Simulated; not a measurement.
A surface is cut from this relaxed crystal of MoSe₂:

```yaml
crystal:
  lattice:
    - [1.63603, 0.94456, 6.56524]
    - [-1.63603, 0.94456, 6.56524]
    - [0.00000, -1.88912, 6.56524]
  atoms:
    - { symbol: Mo, position: [0.66683, 0.66683, 0.66683] }
    - { symbol: Se, position: [0.24904, 0.24904, 0.24904] }
    - { symbol: Se, position: [0.41790, 0.41790, 0.41790] }
```

Miller indices refer to the conventional cell of R3m (No. 160), a = 3.272 Å, b = 3.272 Å, c = 19.696 Å, α = 90.00°, β = 90.00°, γ = 120.00°. The bulk's gap is 0.91 eV.

These are results of DFT PBEsol, scalar-relativistic, plane waves, PAW, not measurements. Cutoff 420 eV, Gaussian smearing of 0.05 eV, no spin polarisation. A dipole correction acts along the normal.

The surface energy is small: either the cut is weakly bound (this functional has no dispersion correction), or the bulk reference is not the lowest structure.

A relaxed slab with low-index faces, about a nanometre thick, has these properties:

- Surface energy (mean of both faces): 0.04 J/m²
- Gap of the slab on the mesh: 1.35 eV

Q: Which low-index plane was cut, and which atoms end it?

A: The (001) plane, with Se in the top plane and Se in the bottom one as cut, before relaxation. The planes from bottom to top: Se, Mo, Se, Se, Mo, Se.

An odd mesh misses points on the zone edge, so a gap read on it can be too wide.

The reference crystal is a form of MoSe2, which isn't its usual structure.

Wall-clock times, where recorded: PBEsol single point (2 runs, 3 to 6 atoms), 19 to 36 s each; PBEsol relaxation (6 atoms), 40 s; PBEsol cell relaxation (3 atoms), 2 min. They ran on one thread of Arm Neoverse V2 or Intel Xeon Platinum 8259CL (Skylake/Cascade Lake). The times give a sense of scale, and aren't a controlled comparison. The hosts were shared, and the program was a development build.
